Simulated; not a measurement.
## RbTi2P3O12: ⁸⁷Rb nuclear quadrupole resonance

Cell: a Materials Project structure (computed, not necessarily an observed phase), taken as it stands.

Space group R-3c:H (No. 167); a = 8.4390, c = 23.8032 Å, γ = 120.00°.

| site | Wyckoff | site symmetry | x | y | z |
| --- | --- | --- | --- | --- | --- |
| Rb | 6b | -3. | 0.0000 | 0.0000 | 0.0000 |
| Ti | 12c | 3. | 0.0000 | 0.0000 | 0.8492 |
| P | 18e | .2 | 0.6132 | 0.9465 | 0.4167 |
| O13 | 36f | 1 | 0.1847 | 0.7290 | 0.4676 |
| O25 | 36f | 1 | 0.3644 | 0.8675 | 0.5652 |

One atom of each set is listed; the run and its k-mesh use a cell of 36 atoms with edges of 9.31, 9.31, 9.31 Å.

The numbers come from a DFT calculation (r2SCAN, plane waves and PAW, scalar-relativistic, 500 eV cutoff, Γ-centred 3×3×3 k-points, Fermi–Dirac smearing 0.02 eV).

⁸⁷Rb: I = 3/2, Q = 133.5 mb (year-2017 value). Static lattice, zero field.

Question: Predict the zero-field ⁸⁷Rb lines of each site.

Answer: For I = 3/2 there is one line, ν = (|C_Q|/2)(1 + η²/3)^½.

```tsv
site	atoms	V_zz (10²¹ V/m²)	C_Q (MHz)	η	line frequencies (MHz)
Rb	2	-7.83	-25.3	0.00	12.6
```

Question: And for 85Rb (I = 5/2, Q = 276.0 mb) on Rb?

Answer: C_Q scales with Q to -52.2 MHz, with lines at 7.84, 15.7 MHz.

An axis of threefold or higher order runs through Rb, so V_zz lies along it and η is zero.

At this cell the principal stresses reach 5 GPa in size with r2SCAN, which can matter for small gradients. The largest force is 0.3 eV/Å, so the atoms aren't at the calculated equilibrium and relaxing them would move these values. Without spin–orbit coupling (the program notes it for Rb) the gradients can shift by some per cent, and by up to a factor of two, as the program warns.

Hardware: 1 thread of Intel Xeon 6975P-C (Granite Rapids) (x86_64; 16 cores open to the job, memory cap 2.5 GiB, no GPU), a shared host with a load of 0.4 a core. Wall time 70 s, CPU time 69 s, peak memory 2.5 GiB.
